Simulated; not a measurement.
## Be3P2: structures and pressure

These are results of DFT PBE, scalar-relativistic, plane waves, PAW, not measurements. Settings: cutoff 420 eV, Γ-centred meshes no coarser than 0.19 Å⁻¹ for metals and 0.3 Å⁻¹ for insulators (2π included), Gaussian smearing.

Temperature and zero-point effects are left out. Only the structures computed here compete, so a lower one can exist. For metals, differences of a few meV/atom aren't resolved.  Against the elements the lowest lies at -0.25 eV/atom.

3 of the 5 relaxed structures, chosen for unlike contacts. Contacts of a pair count up to 1.25 times its shortest distance.

| cell | type or group | contacts | shortest Be–P (Å) | V (Å³/atom) | gap on mesh (eV) | ΔE (meV/atom) |
| --- | --- | --- | --- | --- | --- | --- |
| A | Ia-3 | Be: 4 Be + 4 P; P: 6 Be | 2.18 | 13.24 | 0.89 | 0 |
| B | P4/mbm | Be: 0.7 Be + 5.3 P; P: 8 Be | 2.25 | 11.74 | 0.00 | 552 |
| C | A-type sesquioxide | Be: 6 Be + 4.7 P; P: 7 Be | 2.18 | 12.11 | 0.00 | 122 |

Problem. With H = E + PV at fixed volumes, which structure takes over first under pressure?

Solution. Enthalpies over A in meV/atom, with 1 GPa Å³ = 6.24 meV:

```tsv
P (GPa)	C	B
0	122	552
9	59	467
27	-68	299
```

C (A-type sesquioxide) crosses zero first, at 122 / (6.24 × 1.13) = 17 GPa. This holds only while the pressure stays small beside the bulk moduli; compression, and phases that weren't computed, would shift it.

Timing: 9 of the runs behind this (inputs of 2 to 40 atoms) needed 4 s to 2.8 min of wall time each (median 48 s), on one thread of various Arm Neoverse and Intel Xeon processors (where recorded). Launch command of the longest: `dft run input.yaml --threads 1 --pin off --max-ram 2560MiB --backend cpu --events-out ev --progress --plain --runs-dir out`. Some hosts were shared with other jobs. The program was a development build.
